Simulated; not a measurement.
Crystal: TiRh.

```
CELL_PARAMETERS angstrom
2.98800 0.00000 0.00000
0.00000 2.98800 0.00000
0.00000 0.00000 3.35000
ATOMIC_POSITIONS crystal
Rh 0.00000 0.00000 0.00000
Ti 0.50000 0.50000 0.50000
```

Below is the output of the program for this cell. Logs are shortened: lines on timing, memory, paths and dates and some standing lists are left out, and cuts for length are marked.

```text
Warning: RAYON_NUM_THREADS=2 ignored (pool sized by the plan → 2); use --threads N
scf.n_extra_bands = 6 over 15 filled bands (N_el = 29.0): the run solves 21 bands
Engine: dft, x86_64-unknown-linux-gnu
Pseudopotentials: kind: paw
Pseudopotential: Rh, paw, valence charge 17, recommended cutoff 420 eV (normal), Rh.paw
Pseudopotential: Ti, paw, valence charge 12, recommended cutoff 420 eV (normal), Ti.paw
Functional definition: PBEsol
  exchange = pbesol_x
  correlation = pbesol_c
Crystal: 2 atoms, lattice volume = 29.909 Å³
Basis set: ecut = 420 eV, 575 PW (Γ), exchange–correlation on 40×40×48 points (8 copies of the dense FFT grid, shifted against one another)
Bands: 21, of which v1, the nominal top of the filled ones, is band 15 counted from 1 (14 counted from 0)
Symmetry: 16 space group operations
Space group: P4/mmm (ITA 123), of the structure as read, at distance tolerance 3.1e-5 Å
k-points: 75 of 648
Non-local potential: Rh, projectors of the file, l = 0: 3, l = 1: 2, l = 2: 2, l = 3: 1
Non-local potential: Ti, projectors of the file, l = 0: 3, l = 1: 2, l = 2: 3, l = 3: 1
PAW form: soft (Blöchl's): semilocal exchange-correlation on the pseudo side does not see the compensation charge
PAW frozen core: Rh, regenerated for the run's functional, and the local potential with it (the file was generated under x = pbe(κ = 0.804, μ = 0.2195149727645171), c = pbe(β = 0.06672455060314922))
PAW frozen core: Ti, regenerated for the run's functional, and the local potential with it (the file was generated under x = pbe(κ = 0.804, μ = 0.2195149727645171), c = pbe(β = 0.06672455060314922))
PAW one-centre angular grid: Rh, 590 points (default); XC on 64 Gauss nodes
PAW one-centre angular grid: Ti, 590 points (default); XC on 64 Gauss nodes
Initial density: superposition of atomic densities (neutral atoms: chi_scale 0, normalization atom), corrected by the library's trained network
Initial wavefunctions: pseudopotential atomic-orbital guess
Functional: x = pbesol(κ = 0.804, μ = 0.12345679012345678), c = pbesol(β = 0.046)
SCF iter   1: F=—  HF=-8814.128668 eV  |F-HF|=—  |Δ(HF+E_count)|=         —  Δρ=1.01e-2  dr2=3.26e-2  ethr=1.77e-3  ⟨swp⟩=4.5  Hψ=6158  notcnv=0  defer=1
preconditioner: auto → none  [metal: Δε(μ)=0.017 eV  Ē_g=6.460 eV  σ=0.050 eV  W_gap=0.08  n_scr=6 (ndim 8)  ℏωp=24.5 eV  f_vac=0.000  D(μ)=2.50/eV (n_scr^D=28)  sad-step TF]
SCF iter   2: F=—  HF=-8814.124259 eV  |F-HF|=—  |Δ(HF+E_count)|=   4.41e-3  Δρ=5.46e-3  dr2=1.08e-2  ethr=1.12e-4  ⟨swp⟩=2.0  Hψ=2579  notcnv=0  defer=16
SCF iter   3: F=—  HF=-8814.122166 eV  |F-HF|=—  |Δ(HF+E_count)|=   2.09e-3  Δρ=5.93e-4  dr2=1.52e-4  ethr=3.72e-5  ⟨swp⟩=2.0  Hψ=2381  notcnv=0  defer=16
SCF iter   4: F=—  HF=-8814.122162 eV  |F-HF|=—  |Δ(HF+E_count)|=   4.10e-6  Δρ=7.88e-5  dr2=2.02e-6  ethr=5.24e-7  ⟨swp⟩=1.1  Hψ=1567  notcnv=0  defer=16
SCF iter   5: F=—  HF=-8814.122144 eV  |F-HF|=—  |Δ(HF+E_count)|=   1.77e-5  Δρ=1.98e-5  dr2=1.40e-7  ethr=6.96e-9  ⟨swp⟩=2.0  Hψ=2063  notcnv=0  defer=16
SCF iter   6: F=-8814.122144 eV  HF=-8814.122144 eV  |F-HF|=1.11e-9  |Δ(HF+E_count)|=   5.43e-8  Δρ=4.01e-6  dr2=2.16e-9  ethr=3.45e-10  ⟨swp⟩=5.1  Hψ=4974  notcnv=0
SCF 1 converged in 6 iterations: F = -8814.122144 eV  dr2 = 2.16e-9
  greatest PAW one-centre occupation: 1.000 electrons in one spin orbital (limit 2), on the Rh atom at site 0 (counted from 0), in its partial waves of l = 0
NSCF: frozen V_eff on 129 k-points
SCF converged after 6 iterations
Free energy (F): -8814.122144 eV
Harris-Foulkes:  -8814.122144 eV  (|F-HF|=1.11e-9)
Internal energy: -8814.101426 eV  (E = F + TS)
E sigma→0 (E₀):  -8814.111785 eV
Entropy (-TS):   -0.020718 eV (-10.359 meV/atom)
Fermi energy:    18.309349 eV
--- Per-component energies (eV) ---
  E_band       = -262.651890
  E_kinetic    = 845.599514
  E_local      = -2476.001674  (includes V_loc(G=0)·N_el)
  E_nonlocal   = 364.501268
  E_hartree    = 922.512044
  E_xc         = -318.019354
  E_vxc        = -400.405882  (∫ρ·V_xc dr)
  E_paw        = -4545.771033  (= ΣΔE_a)
  E_vpaw       = -441.371590  (= ΣTr[D̂ρ^β])
  E_aug_tail   = 0.000944  (compensation charges beyond the density's cutoff)
  E_ewald      = -3607.338717
  E_core_change = 0.415584  (= ΣΔE_core)
  E_smearing   = -0.020718  (= −TS)
  E_closure    = -0.000000  (closes the sum)
  Σ components = -8814.122144   (vs F -8814.122144, Δ=0.00e0)
--- Forces (eV/Å), atoms counted from 1 ---
  atom   1  Rh    -0.00000000    -0.00000000     0.00000000
  atom   2  Ti     0.00000000    -0.00000000     0.00000000
  max |Σ_I F_I| component: 4.06e-29 eV/Å
--- Stress (GPa, compression-positive) ---
       -7.704243       0.000000       0.000000
        0.000000      -7.704243       0.000000
        0.000000       0.000000      -4.740617
  P = ⅓ Tr σ = -6.7164 GPa (-67.164 kbar)
--- Band table (eV; the first three rows and the last of 75) ---
  k-point 0: bands = ["-60.4561", "-38.8909", "-28.3440", "-28.3269", "-28.3269", "-15.1867", "-15.0901", "-15.0901", "10.8615", "13.1280", "13.2416", "15.8906", "15.8906", "16.5610", "18.6384", "19.5449", "20.8490", "20.9586", "20.9586", "24.7795", "28.1458"]
  k-point 1: bands = ["-60.4558", "-38.8904", "-28.3479", "-28.3262", "-28.3262", "-15.2037", "-15.0905", "-15.0905", "11.1208", "13.2804", "13.3459", "15.9077", "15.9077", "16.6135", "18.4356", "19.5012", "20.6254", "20.6254", "20.7629", "23.8547", "28.7885"]
  k-point 2: bands = ["-60.4551", "-38.8893", "-28.3571", "-28.3246", "-28.3246", "-15.2447", "-15.0916", "-15.0916", "11.8400", "13.6314", "13.6792", "15.9600", "15.9600", "16.7491", "17.9205", "19.2638", "19.9324", "19.9324", "20.5471", "22.0954", "30.4014"]
  k-point 74: bands = ["-60.4357", "-38.8258", "-28.4396", "-28.4392", "-28.3527", "-15.3380", "-15.3369", "-15.2387", "14.1132", "14.4246", "14.4945", "16.3688", "16.5232", "16.6221", "17.3209", "18.1004", "20.5230", "21.0268", "26.0186", "26.3934", "27.3622"]
```

Problem. Write the input and the command behind it.

Solution. Band structure with PBEsol, no spin polarisation. The files as run (others can give the same):

input.yaml
```yaml
crystal:
  lattice:
    - [2.988, 0.0, 0.0]
    - [0.0, 2.988, 0.0]
    - [0.0, 0.0, 3.35]
  atoms:
    - { symbol: Rh, position: [0.0, 0.0, 0.0] }
    - { symbol: Ti, position: [0.5, 0.5, 0.5] }
hamiltonian:
  xc: pbesol
  pseudopotentials: { kind: paw }
kpoints:
  mp_grid: { grid: [9, 9, 8] }
  band_path:
    path:
      - [[0.0, 0.0, 0.0], [0.0, 0.5, 0.0], [0.5, 0.5, 0.0], [0.0, 0.0, 0.0], [0.0, 0.0, 0.5], [0.0, 0.5, 0.5], [0.5, 0.5, 0.5], [0.0, 0.0, 0.5]]
      - [[0.0, 0.5, 0.0], [0.0, 0.5, 0.5]]
      - [[0.5, 0.5, 0.0], [0.5, 0.5, 0.5]]
    npoints: 14
scf:
  occupations: { method: fermi_dirac, width: 0.05 }
  n_extra_bands: 6
output:
  forces: true
  stress: true
  eigenvalues: true
  fatbands: false
```

Potentials or basis: built-in PAW.
Command:
```sh
$ dft run input.yaml --threads 2 --pin off --max-ram 5632MiB --backend cpu --events-out ev --progress --plain --runs-dir out
```

Caveat: the PAW data sets come from PBE, with cores solved anew for the run's functional, which leaves a small shift of forces and pressure.

Time and hardware: the PBEsol band structure behind this (2 atoms in its input) took 4.6 s (wall time) on 2 threads of AMD EPYC (Zen 3), with a peak memory of 0.37 GiB. The host was shared, and the program was a development build.
